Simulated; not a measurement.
## InP₃ (R-3m), random displacements

All numbers below come from an electronic-structure code, DFT r2SCAN, scalar-relativistic, plane waves, PAW. Cutoff 500 eV, Γ-centred 6×6×6 k-points, Gaussian smearing of 0.15 eV. No spin polarisation. Energies are free energies at this smearing, counted from the undisturbed cell; pressure is positive in compression.

The starting cell (relaxed at this level; it needn't be the usual structure):

```
CELL_PARAMETERS angstrom
3.74150 2.16016 3.36925
-3.74150 2.16016 3.36925
0.00000 -4.32031 3.36925
ATOMIC_POSITIONS crystal
In 0.27025 0.27025 0.27025
In 0.72975 0.72975 0.72975
P 0.79829 0.24470 0.79829
P 0.79829 0.79829 0.24470
P 0.24470 0.79829 0.79829
P 0.20171 0.75530 0.20171
P 0.75530 0.20171 0.20171
P 0.20171 0.20171 0.75530
```

The atoms are displaced (Å, in the unstrained cell):

```
atom ux uy uz
 In1   0.053  -0.025  -0.190
 In2   0.110   0.093   0.012
  P3  -0.131   0.027  -0.034
  P4  -0.098   0.084  -0.106
  P5  -0.170   0.001   0.130
  P6   0.090  -0.099   0.065
  P7   0.086  -0.072   0.141
  P8   0.060  -0.009  -0.019
```

Strain (Voigt, engineering shear): (0.0276, 0.0271, 0.0312, 0.0104, -0.0019, 0.0946).

Task: What are the energy change, the stress and the forces?

Result: ΔE = 221.3 meV/atom; stress (xx, yy, zz, yz, xz, xy; compression positive) (-0.53, -4.11, -4.41, 2.85, -6.53, -6.71) GPa.
```
atom Fx (eV/Å) Fy Fz
 In1       0.02   0.12   0.63
 In2      -0.66   0.29   0.15
  P3       1.26  -0.69   1.06
  P4       1.29  -0.27   1.32
  P5       3.52  -2.30  -1.85
  P6      -0.91   0.35  -1.33
  P7      -0.76   1.16  -1.45
  P8      -3.76   1.34   1.46
```

Cost: 1 run of about 1.4 core-minutes, on Oxide Virtual Turin-like Processor (Zen 5) (shared hosts).